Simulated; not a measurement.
A run of the program:

The input input.yaml:

```yaml
crystal:
  lattice:
    - [3.412, 0.0, 0.0]
    - [-1.706, 2.9548786777, 0.0]
    - [0.0, 0.0, 5.695]
  atoms:
    - { symbol: Ti, position: [-0.008658, -0.009392, -0.001884] }
    - { symbol: S, position: [0.664007, 0.330641, 0.745287] }
    - { symbol: S, position: [0.327144, 0.661989, 0.253204] }
kpoints:
  mp_grid: { grid: [7, 7, 4] }
scf:
  occupations: { method: methfessel_paxton, width: 0.01 }
  algorithm: direct_min
hamiltonian:
  xc: lda
  pseudopotentials: { kind: all_electron, lapw: { basis_error: 0.0005 } }
  hubbard:
    sites: [{ species: Ti, l: d, u_eff: 3.5 }]
    double_counting: fll
    projectors: ortho-atomic
magnetization:
  noncollinear: true
  spin_orbit: true
output:
  forces: true
  stress: true
  eigenvalues: true
  hubbard: {}
```

Potentials or basis: all-electron LAPW, relativistic spinors.

Launch:

```console
$ dft run input.yaml --threads 2 --pin off --max-ram 6144MiB --backend cpu --events-out ev --progress --plain --runs-dir out
```

Hardware: 2 threads of Arm Neoverse V2, with other jobs on the host.

**Question.** How long does it take, and how much memory?

**Answer.** It took 6.5 min on 2 threads of Arm Neoverse V2 (shared host), peak memory 1.9 GiB. Counts: scf iterations 8, plane waves 585, k points 99, bands 48.
